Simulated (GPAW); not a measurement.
Crystal: In.

```
In
1.0
    -1.62547    1.62547    2.47370
     1.62547   -1.62547    2.47370
     1.62547    1.62547   -2.47370
In
1
Direct
  0.00000 0.00000 0.00000
```

| Item | Value |
| --- | --- |
| Program | GPAW 26.7.0 |
| Task | relaxation of cell and atoms |
| Functional | PBEsol |
| Dispersion | D3(BJ)+ATM |
| Potentials or basis | PAW data sets generated in the run's folder for this functional |
| Cutoff | 600 eV |
| Basis | pw |
| k mesh | 10 × 10 × 10 |
| Occupations | fermi-dirac, width 0.05 eV |
| Spin | no spin polarisation |

At the start: pressure -3.4 GPa; volume 26.14 Å³/atom.

Q: Where does the relaxation end?

A: Over 8 steps the energy falls by 33.1 meV/atom and the volume is 24.25 Å³/atom (-7.3 %); space group Fm-3m (No. 225, to 0.05 Å).

The path:
```
step  energy change (eV)  largest force (eV/Å)  pressure (GPa)  volume (Å³)
   1              0.0000                0.0000           -3.39        26.14
   2             -0.0130                0.0000           -2.49        25.53
   3             -0.0272                0.0000            0.91        23.86
   4             -0.0286                0.0000            0.37        24.08
   5             -0.0313                0.0000           -0.22        24.34
   6             -0.0328                0.0000           -0.52        24.48
   7             -0.0331                0.0000           -0.21        24.34
   8             -0.0331                0.0000            0.00        24.25
```

Final structure:
```
In
1.0
    -1.62225    1.62225    2.30335
     1.62225   -1.62225    2.30335
     1.62225    1.62225   -2.30335
In
1
Direct
  0.00000 0.00000 0.00000
```

Caveat: the real-space grid changes only in steps as the cell moves; pairwise dispersion overbinds metals, which lowers pressure and volume.

The GPAW run behind this took 1.9 min of wall time on one thread of Arm Neoverse V2. The host was shared with other jobs.
